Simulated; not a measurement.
A plane-wave DFT run (scalar-relativistic PAW potentials unless the input names others): input and command.

```yaml
crystal:
  lattice:
    - [4.0605959633, 0.0, 0.0]
    - [0.0, 4.0605959633, 0.0]
    - [0.0, 0.0, 4.0605959633]
  atoms:
    - { symbol: Sn, position: [0.0, 0.0, 0.0] }
    - { symbol: Pt, position: [0.0, 0.5, 0.5] }
    - { symbol: Pt, position: [0.5, 0.0, 0.5] }
    - { symbol: Pt, position: [0.5, 0.5, 0.0] }
basis:
  ecutwfc: 420
kpoints:
  mp_grid: { grid: [10, 10, 10] }
hamiltonian:
  xc: pbe
scf:
  occupations: { method: gaussian, width: 0.1 }
  max_iter: 75
output:
  forces: true
  eigenvalues: true
  stress: true
ecutwfc: 60
```

```bash
dft run input.yaml --threads 2 --pin off --max-ram 5120MiB --backend cpu --events-out ev --progress --plain --runs-dir out
```

Q: What will the program do with this input?

A: The program refuses it, because of a keyword of another program (ecutwfc: not typed → 60). Without that key it is accepted.

Abridged log:
```
Error: YAML parse error: error: line 24 column 1: unknown field `ecutwfc`, expected one of crystal, accuracy, basis, kpoints, hamiltonian, magnetization, projection, total_charge, correlation, batch, efield, external_charges, scf, relax, neb, saddle, md, ramp, phonons, dielectric, real_time, elastic, magnetic_configurations, gw, evaluate, workflow, output, checkpoint, execution
  --> <input>:24:1
   |
22 |   eigenvalues: true
23 |   stress: true
24 | ecutwfc: 60
   | ^ unknown field `ecutwfc`, expected one of crystal, accuracy, basis, kpoints, hamiltonian, magnetization, projection, total_charge, correlation, batch, efield, external_charges, scf, relax, neb, saddle, md, ramp, phonons, dielectric, real_time, elastic, magnetic_configurations, gw, evaluate, workflow, output, checkpoint, execution
```